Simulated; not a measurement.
# TaN: the effect of functional

The system is TaN.

```
Ta N
1.0
     0.00000    2.19648    2.19648
     2.19648    0.00000    2.19648
     2.19648    2.19648    0.00000
Ta N
1 1
Direct
  0.50000 0.50000 0.50000
  0.00000 0.00000 0.00000
```

The cell comes from a database or a generator and needn't be the stable form of this composition.

The cell isn't the ideal one: volume scaled by 0.98.

Alike in all runs:

* Program: an electronic-structure code
* Task: single point
* Potentials or basis: all-electron LAPW, scalar-relativistic
* Basis error allowed: 0.001 eV/atom
* k mesh: 10 × 10 × 10
* Occupations: fermi-dirac, width 0.05 eV
* Spin: no spin polarisation

```csv
functional,cutoff,pressure (GPa)
LDA,360 eV (chosen from the basis error),-10.9
PBEsol,360 eV (chosen from the basis error),-4.2
r2SCAN,361 eV (chosen from the basis error),?
```

Problem. What does the run with functional r2SCAN give?

Solution. Pressure 0.7 GPa.

Wall time of the runs with 2 atoms in the input: LDA single point, 13 s; PBEsol single point, 13 s; r2SCAN single point, 17 s. They ran on one thread of Arm Neoverse V1. Each time covers all that its run computed. The hosts were shared with other jobs. The program was a development build.
